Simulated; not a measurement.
**CsHF$_{2}$: input, output and frames of a trajectory**

Method: DFT PBE, scalar-relativistic, plane waves, PAW. The runs took a 420 eV cutoff, a shifted (0.5, 0.5, 0.5 steps) 2×2×2 mesh and Fermi–Dirac smearing (0.069 eV). The mesh is coarse. No spin polarisation.

16 atoms, starting at 1.02 times the perfect crystal's volume (space group I4/mcm, the cell as given, not relaxed at this level); Langevin thermostat at 800 K (friction 0.005 fs⁻¹), fixed cell; 100 steps of 0.25 fs. The run is short and not equilibrated.

The run converged.

Command:
```bash
dft run input.yaml --threads 4 --pin off --max-ram 5120MiB --backend cpu --events-out ev --progress --plain --runs-dir out
```

Input:
```yaml
crystal:
  lattice:
    - [6.1530776506, 0.0, 0.0]
    - [0.0, 6.1530776506, 0.0]
    - [0.0, 0.0, 7.8291592088]
  atoms:
    - { symbol: Cs, position: [0.0, 0.0, 0.75] }
    - { symbol: Cs, position: [0.5, 0.5, 0.25] }
    - { symbol: Cs, position: [0.0, 0.0, 0.25] }
    - { symbol: Cs, position: [0.5, 0.5, 0.75] }
    - { symbol: H, position: [0.0, 0.5, 0.0] }
    - { symbol: H, position: [0.5, 0.0, 0.5] }
    - { symbol: H, position: [0.5, 0.0, 0.0] }
    - { symbol: H, position: [0.0, 0.5, 0.5] }
    - { symbol: F, position: [0.3680136925, 0.8680136925, 0.5] }
    - { symbol: F, position: [0.8680136925, 0.3680136925, 0.0] }
    - { symbol: F, position: [0.1319863075, 0.3680136925, 0.5] }
    - { symbol: F, position: [0.6319863075, 0.8680136925, 0.0] }
    - { symbol: F, position: [0.1319863075, 0.6319863075, 0.0] }
    - { symbol: F, position: [0.6319863075, 0.1319863075, 0.5] }
    - { symbol: F, position: [0.3680136925, 0.1319863075, 0.0] }
    - { symbol: F, position: [0.8680136925, 0.6319863075, 0.5] }
basis:
  ecutwfc: 420
kpoints:
  mp_grid: { grid: [2, 2, 2], shift: [0.5, 0.5, 0.5] }
hamiltonian:
  xc: pbe
scf:
  occupations: { method: fermi_dirac, width: 0.0689 }
  lower_state_search: "off"
  convergence: { dr2_threshold: 1.0e-07 }
output:
  forces: true
  stress: true
md:
  timestep: 0.25
  n_steps: 100
  ensemble: nvt_langevin
  temperature: 800.0
  initial_velocities: maxwell_boltzmann
  seed: 49860
  friction: 0.005
```

Output (its end):
```
...
SCF 101 converged in 6 iterations: F = -29227.261469 eV  dr2 = 2.08e-8
md step   100: t =    25.00 fs T =   767.9 K  F+E_penalty+E_count = -29227.26146899 eV  E_kin = 1.588053 eV  P_inst = 1.7008 GPa (6 SCF iters)
SCF converged after 6 iterations
Free energy (F): -29227.261469 eV
Harris-Foulkes:  -29227.261469 eV  (|F-HF|=1.86e-9)
Internal energy: -29227.261469 eV  (E = F + TS)
E sigma→0 (E₀):  -29227.261469 eV
Fermi energy:    4.462270 eV
--- Per-component energies (eV) ---
  E_band       = -558.032902
  E_kinetic    = 2278.930236
  E_local      = -6599.253371  (includes V_loc(G=0)·N_el)
  E_nonlocal   = 713.172565
  E_hartree    = 2519.439790
  E_xc         = -1376.550892
  E_vxc        = -1376.813377  (∫ρ·V_xc dr)
  E_paw        = -21872.370715  (= ΣΔE_a)
  E_vpaw       = -612.960529  (= ΣTr[D̂ρ^β])
  E_aug_tail   = 0.013153  (compensation charges beyond the density's cutoff)
  E_ewald      = -4890.642235
  E_smearing   = -0.000000  (= −TS)
  E_closure    = -0.000000  (closes the sum)
  Σ components = -29227.261469   (vs F -29227.261469, Δ=0.00e0)
--- Forces (eV/Å), atoms counted from 1 ---
  atom   1  Cs    -0.18650842     0.05851710     0.23178996
  atom   2  Cs    -0.13128544     0.10834513    -0.34846079
  atom   3  Cs    -0.06895666     0.17143267    -0.37516896
  atom   4  Cs    -0.07078167     0.01227966     0.13127464
  atom   5  H      0.08842156    -0.33904018     0.00216770
  atom   6  H     -0.32750467     0.25329703    -0.49124705
  atom   7  H      0.21699294     0.01477949     0.30125328
  atom   8  H     -0.01833071    -0.16196494     0.00403158
  atom   9  F      0.83502179     0.21887551     0.08787906
  atom  10  F      0.45389419     0.31687808    -0.10810311
  atom  11  F     -0.02514839    -0.10096256     0.11024093
  atom  12  F     -0.03802616    -0.01615731    -0.03807856
  atom  13  F     -0.26785578    -0.04752880     0.13700459
  atom  14  F     -0.38992922    -0.59550120     0.21770738
  atom  15  F      0.01701692    -0.00762751    -0.05717062
  atom  16  F     -0.08705916     0.11438896     0.19489706
  max |Σ_I F_I| component: 3.89e-5 eV/Å
--- Stress (GPa, compression-positive) ---
        1.077692      -0.673923      -0.023856
       -0.673923       0.819826      -0.003784
       -0.023857      -0.003784       1.488194
  P = ⅓ Tr σ = 1.1286 GPa (11.286 kbar)
--- MD trajectory: 100 steps, t = 0.0 → 25.0 fs ---
  final state: T = 767.9 K   F+E_penalty+E_count = -29227.26146899 eV   E_kin = 1.588053 eV
```

Frames along the run (Å, eV/Å; dE is the potential energy from the first frame):

```xyz
16
Lattice="6.153 0.000 0.000 0.000 6.153 0.000 0.000 0.000 7.829" Properties=species:S:1:pos:R:3:forces:R:3 pbc="T T T" time_fs=0.00 dE_eV=0.0000 T_K=750
Cs    0.000    0.000    5.872    0.000    0.000    0.000
Cs    3.077    3.077    1.957    0.000    0.000    0.000
Cs    0.000    0.000    1.957    0.000    0.000    0.000
Cs    3.077    3.077    5.872    0.000    0.000    0.000
H     0.000    3.077    0.000    0.000    0.000    0.000
H     3.077    0.000    3.915    0.000    0.000    0.000
H     3.077    0.000    0.000    0.000    0.000    0.000
H     0.000    3.077    3.915    0.000    0.000    0.000
F     2.264    5.341    3.915    0.006    0.006    0.000
F     5.341    2.264    0.000    0.006    0.006    0.000
F     0.812    2.264    3.915   -0.005    0.005    0.000
F     3.889    5.341    0.000   -0.006    0.006    0.000
F     0.812    3.889    0.000   -0.006   -0.006    0.000
F     3.889    0.812    3.915   -0.006   -0.006    0.000
F     2.264    0.812    0.000    0.006   -0.006    0.000
F     5.341    3.889    3.915    0.006   -0.006    0.000
16
Lattice="6.153 0.000 0.000 0.000 6.153 0.000 0.000 0.000 7.829" Properties=species:S:1:pos:R:3:forces:R:3 pbc="T T T" time_fs=2.00 dE_eV=0.0641 T_K=710
Cs    0.002    0.005    5.867   -0.071    0.079    0.024
Cs    3.079    3.071    1.966    0.038   -0.028   -0.036
Cs    0.004   -0.003    1.962   -0.069    0.079   -0.030
Cs    3.078    3.077    5.869    0.051   -0.039    0.024
H     0.031    3.109    0.040   -0.324   -0.264   -0.238
H     3.005    0.029    3.910    0.445   -0.052    0.065
H     3.045   -0.007    0.045    0.144    0.081   -0.314
H     0.022    3.142    3.895   -0.091   -0.363    0.039
F     2.259    5.354    3.925   -0.224   -0.008   -0.048
F     5.316    2.256    0.012    0.220    0.174    0.118
F     0.820    2.274    3.904    0.065    0.148   -0.021
F     3.870    5.358   -0.019    0.110   -0.234    0.173
F     0.800    3.888   -0.021    0.099    0.058    0.135
F     3.897    0.809    3.916   -0.196    0.056   -0.044
F     2.259    0.814   -0.010   -0.251    0.132    0.168
F     5.337    3.885    3.897    0.054    0.182   -0.013
16
Lattice="6.153 0.000 0.000 0.000 6.153 0.000 0.000 0.000 7.829" Properties=species:S:1:pos:R:3:forces:R:3 pbc="T T T" time_fs=3.75 dE_eV=0.1839 T_K=604
Cs    0.004    0.008    5.863   -0.122    0.127    0.045
Cs    3.082    3.066    1.974    0.060   -0.039   -0.066
Cs    0.007   -0.007    1.966   -0.116    0.130   -0.058
Cs    3.079    3.076    5.867    0.085   -0.060    0.042
H     0.053    3.126    0.065   -0.564   -0.426   -0.369
H     2.955    0.058    3.908    0.735   -0.139    0.104
H     3.021   -0.012    0.074    0.246    0.123   -0.523
H     0.039    3.188    3.884   -0.158   -0.604    0.040
F     2.256    5.364    3.935   -0.387   -0.010   -0.079
F     5.294    2.250    0.023    0.335    0.233    0.185
F     0.826    2.281    3.897    0.123    0.230   -0.023
F     3.853    5.370   -0.036    0.208   -0.407    0.288
F     0.791    3.889   -0.039    0.226    0.140    0.211
F     3.903    0.807    3.916   -0.305    0.136   -0.071
F     2.255    0.815   -0.017   -0.445    0.251    0.280
F     5.336    3.883    3.882    0.080    0.313   -0.005
16
Lattice="6.153 0.000 0.000 0.000 6.153 0.000 0.000 0.000 7.829" Properties=species:S:1:pos:R:3:forces:R:3 pbc="T T T" time_fs=5.75 dE_eV=0.2898 T_K=510
Cs    0.006    0.012    5.858   -0.154    0.149    0.067
Cs    3.086    3.060    1.983    0.068   -0.035   -0.101
Cs    0.011   -0.011    1.971   -0.142    0.157   -0.091
Cs    3.081    3.075    5.865    0.105   -0.065    0.057
H     0.064    3.131    0.077   -0.678   -0.459   -0.447
H     2.924    0.081    3.902    0.895   -0.229    0.166
H     3.012   -0.009    0.084    0.247    0.130   -0.622
H     0.054    3.213    3.870   -0.231   -0.709    0.052
F     2.252    5.376    3.946   -0.477    0.003   -0.120
F     5.268    2.242    0.031    0.466    0.300    0.220
F     0.834    2.290    3.887    0.156    0.267   -0.026
F     3.834    5.380   -0.055    0.375   -0.579    0.345
F     0.784    3.888   -0.059    0.220    0.093    0.266
F     3.908    0.804    3.916   -0.363    0.203   -0.109
F     2.250    0.815   -0.023   -0.612    0.409    0.342
F     5.334    3.882    3.864    0.124    0.364    0.001
16
Lattice="6.153 0.000 0.000 0.000 6.153 0.000 0.000 0.000 7.829" Properties=species:S:1:pos:R:3:forces:R:3 pbc="T T T" time_fs=7.75 dE_eV=0.3058 T_K=542
Cs    0.007    0.015    5.854   -0.162    0.139    0.084
Cs    3.089    3.054    1.990    0.060   -0.007   -0.136
Cs    0.015   -0.015    1.976   -0.143    0.148   -0.124
Cs    3.083    3.075    5.862    0.106   -0.048    0.070
H     0.056    3.128    0.070   -0.620   -0.361   -0.459
H     2.924    0.099    3.902    0.875   -0.348    0.203
H     3.012    0.003    0.065    0.185    0.081   -0.552
H     0.058    3.201    3.860   -0.252   -0.611    0.035
F     2.246    5.387    3.958   -0.432    0.081   -0.148
F     5.241    2.237    0.036    0.588    0.378    0.208
F     0.843    2.298    3.877    0.112    0.245   -0.010
F     3.814    5.389   -0.071    0.610   -0.756    0.311
F     0.776    3.888   -0.078    0.060   -0.088    0.301
F     3.913    0.801    3.916   -0.382    0.232   -0.127
F     2.244    0.815   -0.029   -0.779    0.632    0.322
F     5.334    3.882    3.847    0.174    0.281    0.023
16
Lattice="6.153 0.000 0.000 0.000 6.153 0.000 0.000 0.000 7.829" Properties=species:S:1:pos:R:3:forces:R:3 pbc="T T T" time_fs=9.50 dE_eV=0.2632 T_K=602
Cs    0.008    0.018    5.850   -0.150    0.110    0.099
Cs    3.093    3.050    1.997    0.039    0.020   -0.165
Cs    0.019   -0.020    1.981   -0.125    0.121   -0.154
Cs    3.085    3.075    5.859    0.092   -0.028    0.079
H     0.032    3.115    0.046   -0.450   -0.172   -0.402
H     2.947    0.097    3.905    0.748   -0.345    0.213
H     3.021    0.014    0.034    0.035    0.103   -0.425
H     0.056    3.164    3.856   -0.240   -0.373   -0.006
F     2.241    5.397    3.967   -0.342    0.094   -0.159
F     5.219    2.233    0.041    0.709    0.466    0.151
F     0.851    2.305    3.868    0.044    0.168    0.018
F     3.797    5.397   -0.085    0.870   -0.948    0.242
F     0.769    3.888   -0.095   -0.204   -0.360    0.305
F     3.919    0.801    3.917   -0.342    0.212   -0.131
F     2.238    0.816   -0.034   -0.885    0.805    0.278
F     5.335    3.886    3.832    0.201    0.128    0.056
16
Lattice="6.153 0.000 0.000 0.000 6.153 0.000 0.000 0.000 7.829" Properties=species:S:1:pos:R:3:forces:R:3 pbc="T T T" time_fs=11.50 dE_eV=0.2070 T_K=624
Cs    0.009    0.022    5.845   -0.121    0.067    0.115
Cs    3.097    3.044    2.004    0.004    0.052   -0.196
Cs    0.024   -0.027    1.986   -0.090    0.081   -0.186
Cs    3.088    3.075    5.856    0.063   -0.004    0.087
H    -0.003    3.095    0.004   -0.267    0.012   -0.211
H     2.999    0.074    3.923    0.456   -0.232    0.144
H     3.035    0.028   -0.019   -0.191    0.166   -0.213
H     0.045    3.108    3.845   -0.165   -0.015   -0.028
F     2.235    5.408    3.977   -0.195    0.030   -0.129
F     5.195    2.231    0.050    0.830    0.552    0.025
F     0.859    2.314    3.857   -0.030    0.005    0.043
F     3.780    5.405   -0.102    1.150   -1.143    0.128
F     0.759    3.886   -0.112   -0.473   -0.623    0.238
F     3.923    0.802    3.919   -0.197    0.159   -0.094
F     2.227    0.816   -0.040   -0.933    0.944    0.192
F     5.336    3.891    3.814    0.159   -0.053    0.085
16
Lattice="6.153 0.000 0.000 0.000 6.153 0.000 0.000 0.000 7.829" Properties=species:S:1:pos:R:3:forces:R:3 pbc="T T T" time_fs=13.50 dE_eV=0.2077 T_K=655
Cs    0.011    0.026    5.840   -0.082    0.021    0.129
Cs    3.101    3.039    2.011   -0.035    0.087   -0.226
Cs    0.029   -0.032    1.989   -0.047    0.041   -0.221
Cs    3.090    3.076    5.853    0.022    0.028    0.090
H    -0.043    3.073   -0.063   -0.121    0.151    0.152
H     3.071    0.044    3.949    0.030   -0.097    0.029
H     3.044    0.047   -0.080   -0.339    0.155    0.010
H     0.029    3.053    3.830   -0.058    0.325   -0.048
F     2.229    5.421    3.985    0.031   -0.038   -0.074
F     5.172    2.230    0.057    0.927    0.613   -0.179
F     0.866    2.321    3.843   -0.085   -0.178    0.074
F     3.767    5.410   -0.118    1.260   -1.172    0.018
F     0.748    3.884   -0.129   -0.678   -0.815    0.074
F     3.930    0.803    3.921   -0.002    0.086   -0.034
F     2.213    0.819   -0.046   -0.884    0.989    0.088
F     5.341    3.896    3.793    0.062   -0.196    0.119
16
Lattice="6.153 0.000 0.000 0.000 6.153 0.000 0.000 0.000 7.829" Properties=species:S:1:pos:R:3:forces:R:3 pbc="T T T" time_fs=15.50 dE_eV=0.2806 T_K=648
Cs    0.013    0.031    5.835   -0.054   -0.008    0.143
Cs    3.105    3.034    2.017   -0.075    0.113   -0.258
Cs    0.035   -0.037    1.992   -0.016    0.024   -0.256
Cs    3.093    3.076    5.850   -0.023    0.052    0.093
H    -0.083    3.063   -0.127    0.007    0.194    0.514
H     3.139    0.010    3.979   -0.371    0.075   -0.108
H     3.035    0.063   -0.149   -0.306    0.036    0.258
H     0.007    3.019    3.813    0.122    0.518   -0.052
F     2.221    5.431    3.993    0.306   -0.076   -0.007
F     5.151    2.231    0.063    0.963    0.649   -0.376
F     0.875    2.329    3.827   -0.219   -0.255    0.096
F     3.756    5.413   -0.136    1.180   -1.040   -0.101
F     0.735    3.879   -0.146   -0.805   -0.888   -0.095
F     3.937    0.806    3.924    0.124   -0.058    0.036
F     2.197    0.821   -0.051   -0.816    0.973   -0.033
F     5.345    3.900    3.772   -0.019   -0.309    0.148
16
Lattice="6.153 0.000 0.000 0.000 6.153 0.000 0.000 0.000 7.829" Properties=species:S:1:pos:R:3:forces:R:3 pbc="T T T" time_fs=17.25 dE_eV=0.3690 T_K=593
Cs    0.015    0.035    5.830   -0.041   -0.018    0.159
Cs    3.109    3.029    2.022   -0.109    0.123   -0.283
Cs    0.041   -0.041    1.995    0.004    0.027   -0.288
Cs    3.096    3.076    5.848   -0.061    0.060    0.095
H    -0.116    3.055   -0.175    0.096    0.202    0.780
H     3.188   -0.021    4.006   -0.631    0.292   -0.245
H     3.018    0.069   -0.200   -0.231   -0.061    0.462
H    -0.005    3.015    3.805    0.263    0.537   -0.093
F     2.213    5.439    4.001    0.559   -0.095    0.053
F     5.135    2.236    0.067    0.950    0.638   -0.521
F     0.883    2.336    3.814   -0.352   -0.227    0.129
F     3.749    5.413   -0.152    0.998   -0.836   -0.198
F     0.722    3.871   -0.163   -0.848   -0.880   -0.219
F     3.944    0.809    3.924    0.136   -0.264    0.109
F     2.181    0.823   -0.055   -0.689    0.865   -0.133
F     5.347    3.903    3.755   -0.045   -0.363    0.193
16
Lattice="6.153 0.000 0.000 0.000 6.153 0.000 0.000 0.000 7.829" Properties=species:S:1:pos:R:3:forces:R:3 pbc="T T T" time_fs=19.25 dE_eV=0.4241 T_K=604
Cs    0.018    0.041    5.824   -0.045   -0.017    0.181
Cs    3.114    3.025    2.028   -0.133    0.123   -0.308
Cs    0.047   -0.046    1.998    0.009    0.042   -0.319
Cs    3.097    3.076    5.846   -0.090    0.052    0.101
H    -0.152    3.051   -0.202    0.175    0.175    0.907
H     3.214   -0.042    4.039   -0.745    0.493   -0.409
H     2.997    0.062   -0.235   -0.180   -0.060    0.604
H     0.005    3.033    3.801    0.246    0.450   -0.154
F     2.205    5.445    4.011    0.769   -0.078    0.117
F     5.119    2.241    0.071    0.895    0.599   -0.598
F     0.889    2.343    3.799   -0.344   -0.200    0.173
F     3.743    5.410   -0.169    0.755   -0.606   -0.255
F     0.704    3.860   -0.183   -0.838   -0.809   -0.276
F     3.952    0.813    3.927    0.047   -0.493    0.195
F     2.159    0.829   -0.061   -0.474    0.641   -0.207
F     5.349    3.904    3.736   -0.048   -0.312    0.246
16
Lattice="6.153 0.000 0.000 0.000 6.153 0.000 0.000 0.000 7.829" Properties=species:S:1:pos:R:3:forces:R:3 pbc="T T T" time_fs=21.25 dE_eV=0.3935 T_K=634
Cs    0.020    0.047    5.818   -0.082    0.002    0.202
Cs    3.119    3.020    2.033   -0.138    0.116   -0.325
Cs    0.054   -0.050    2.001   -0.010    0.076   -0.344
Cs    3.099    3.077    5.842   -0.093    0.035    0.110
H    -0.175    3.064   -0.188    0.214    0.082    0.753
H     3.210   -0.045    4.062   -0.709    0.573   -0.510
H     2.964    0.051   -0.247   -0.054   -0.054    0.637
H     0.025    3.067    3.783    0.151    0.288   -0.131
F     2.200    5.450    4.022    0.889   -0.017    0.144
F     5.105    2.248    0.074    0.779    0.520   -0.522
F     0.891    2.351    3.785   -0.238   -0.187    0.172
F     3.735    5.405   -0.185    0.472   -0.376   -0.254
F     0.684    3.848   -0.204   -0.738   -0.641   -0.200
F     3.960    0.820    3.930   -0.093   -0.643    0.244
F     2.135    0.836   -0.067   -0.288    0.410   -0.224
F     5.354    3.905    3.720   -0.062   -0.182    0.249
16
Lattice="6.153 0.000 0.000 0.000 6.153 0.000 0.000 0.000 7.829" Properties=species:S:1:pos:R:3:forces:R:3 pbc="T T T" time_fs=23.00 dE_eV=0.3284 T_K=738
Cs    0.022    0.052    5.813   -0.126    0.030    0.217
Cs    3.124    3.017    2.037   -0.138    0.108   -0.337
Cs    0.061   -0.054    2.005   -0.033    0.119   -0.361
Cs    3.102    3.079    5.839   -0.087    0.018    0.119
H    -0.187    3.087   -0.151    0.188   -0.066    0.454
H     3.187   -0.028    4.074   -0.584    0.496   -0.537
H     2.931    0.039   -0.237    0.070   -0.013    0.549
H     0.042    3.107    3.765    0.082    0.085   -0.078
F     2.198    5.452    4.033    0.909    0.073    0.136
F     5.093    2.256    0.076    0.639    0.424   -0.362
F     0.891    2.357    3.775   -0.144   -0.150    0.149
F     3.727    5.399   -0.199    0.234   -0.209   -0.190
F     0.664    3.837   -0.224   -0.560   -0.409   -0.061
F     3.966    0.826    3.934   -0.224   -0.670    0.252
F     2.113    0.843   -0.074   -0.146    0.210   -0.180
F     5.360    3.907    3.708   -0.080   -0.045    0.230
16
Lattice="6.153 0.000 0.000 0.000 6.153 0.000 0.000 0.000 7.829" Properties=species:S:1:pos:R:3:forces:R:3 pbc="T T T" time_fs=25.00 dE_eV=0.2797 T_K=768
Cs    0.025    0.059    5.808   -0.187    0.059    0.232
Cs    3.129    3.012    2.043   -0.131    0.108   -0.348
Cs    0.070   -0.058    2.008   -0.069    0.171   -0.375
Cs    3.105    3.081    5.836   -0.071    0.012    0.131
H    -0.200    3.125   -0.084    0.088   -0.339    0.002
H     3.142    0.018    4.075   -0.328    0.253   -0.491
H     2.895    0.031   -0.201    0.217    0.015    0.301
H     0.066    3.155    3.739   -0.018   -0.162    0.004
F     2.196    5.454    4.044    0.835    0.219    0.088
F     5.079    2.266    0.077    0.454    0.317   -0.108
F     0.890    2.362    3.762   -0.025   -0.101    0.110
F     3.719    5.395   -0.217   -0.038   -0.016   -0.038
F     0.640    3.822   -0.247   -0.268   -0.048    0.137
F     3.971    0.833    3.938   -0.390   -0.596    0.218
F     2.087    0.852   -0.081    0.017   -0.008   -0.057
F     5.366    3.911    3.695   -0.087    0.114    0.195
```

Wall time of the runs with 16 atoms in the input: PBE single point, 1.2 s; PBE dynamics run, 74 s. They ran on 4 threads (processor not recorded). This isn't a like-for-like benchmark. The program was a development build.
